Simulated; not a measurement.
Input of a run:

The input input.yaml:

```yaml
crystal:
  lattice:
    - [4.3397285508, 0.0, 0.0]
    - [-2.1698642754, 3.7583151705, 0.0]
    - [0.0, 0.0, 7.13261692]
  atoms:
    - { symbol: Eu, position: [0.0, 0.0, 0.0], spin: 7.0 }
    - { symbol: Cd, position: [0.3333333333, 0.6666666667, 0.63840882] }
    - { symbol: Cd, position: [0.6666666667, 0.3333333333, 0.36159118] }
    - { symbol: P, position: [0.3333333333, 0.6666666667, 0.24702766] }
    - { symbol: P, position: [0.6666666667, 0.3333333333, 0.75297234] }
hamiltonian:
  xc: pbesol
  pseudopotentials: { kind: paw }
  hubbard: { sites: [{ species: Eu, l: f, u_eff: 8.0 }] }
magnetization:
  spin_polarized: true
kpoints:
  mp_grid: { grid: [7, 7, 4] }
scf:
  occupations: { method: fermi_dirac, width: 0.05 }
  n_extra_bands: 12
output:
  forces: true
  stress: true
  eigenvalues: true
  dos: { projected: true, de: 0.05, nscf_kmesh: { grid: [11, 11, 6] } }
  write_density: true
  write_potential: true
  elf: true
  volumetric_format: npy
```

Potentials or basis: built-in PAW.

Launch:

```console
$ dft run input.yaml --threads 2 --pin off --max-ram 5632MiB --backend cpu --events-out ev --progress --plain --runs-dir out
```

Estimate the pressure.

-1.9 GPa.

Estimate the band gap on the k mesh.

0.44 eV, direct.

Estimate the largest force.

0.122 eV/Å.

Stress tensor (GPa, compression positive):
```
-2.01  0.00  0.00
 0.00 -2.01  0.00
 0.00  0.00 -1.81
```

Caveat: the magnetic or orbital state may not be the lowest; odd divisions of the mesh miss points on the zone boundary, where band edges often lie, so the gap on the mesh can be too wide; spin-orbit coupling is left out, which moves the levels of the heavy elements; a cell with one magnetic atom can't hold antiferromagnetic order, which such compounds often take; the PAW data sets come from PBE, with cores solved anew for the run's functional, which leaves a small shift of forces and pressure; the density of states is complete only up to the lowest level of the last band computed. The state reached can hang on the start; a lower one may exist.

Time and hardware: the run behind this (5 atoms in its input) took 30 s (wall time) on 2 threads of Intel Xeon Platinum 8488C (Sapphire Rapids), with a peak memory of 0.91 GiB. The host was shared, and the program was a development build.
